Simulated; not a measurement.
A relaxed cell of VN is given with its symmetry left out. It was relaxed at this level from a cell as deposited in COD.

Level of theory: DFT PBE, scalar-relativistic, plane waves, PAW. Cutoff 420 eV, Γ-centred mesh, Gaussian smearing, collinear spin.

```
CELL_PARAMETERS angstrom
0.00000 2.05834 2.05834
2.05834 0.00000 2.05834
2.05834 2.05834 0.00000
ATOMIC_POSITIONS crystal
V 0.00000 0.00000 0.00000
N 0.50000 0.50000 0.50000
```

Formation energies are uncorrected and refer to the elements' standard structures at the same level (N₂ as a molecule).

Q: What space group does it have?

A: Fm-3m (No. 225), the rock salt type. Conventional cell: a = 4.117 Å. V has 6 N at 2.06 Å; N is surrounded by 6 V at 2.06 Å.

Q: What is its formation energy per atom?

A: −0.96 eV/atom.

Q: Is it a metal?

A: Yes, bands cross the Fermi level on the 22×22×22 mesh.

Q: Which magnetic moments does it keep?

A: 0.00 μB per atom net, the space between the atoms included; by site: all under 0.1 μB.

The last run used collinear spin, a 22×22×22 mesh for its 2-atom cell and Gaussian smearing of 0.10 eV. Symmetry constrained the relaxation, so the result can be a saddle point. Another cell of VN relaxed alike but without spin, in P-6m2 (a Materials Project cell), lies 196 meV/atom lower, so this cell isn't the stable form at this level.

Wall time of the runs with 2 atoms in the input, where recorded: PBE single point, 4.5 s; PBE cell relaxation (2 runs), 97 s to 2.5 min each. They ran on one thread of Intel Xeon Platinum 8259CL (Skylake/Cascade Lake). The times give a sense of scale, and aren't a controlled comparison. The hosts were shared, so the times are rough. The program was a development build.
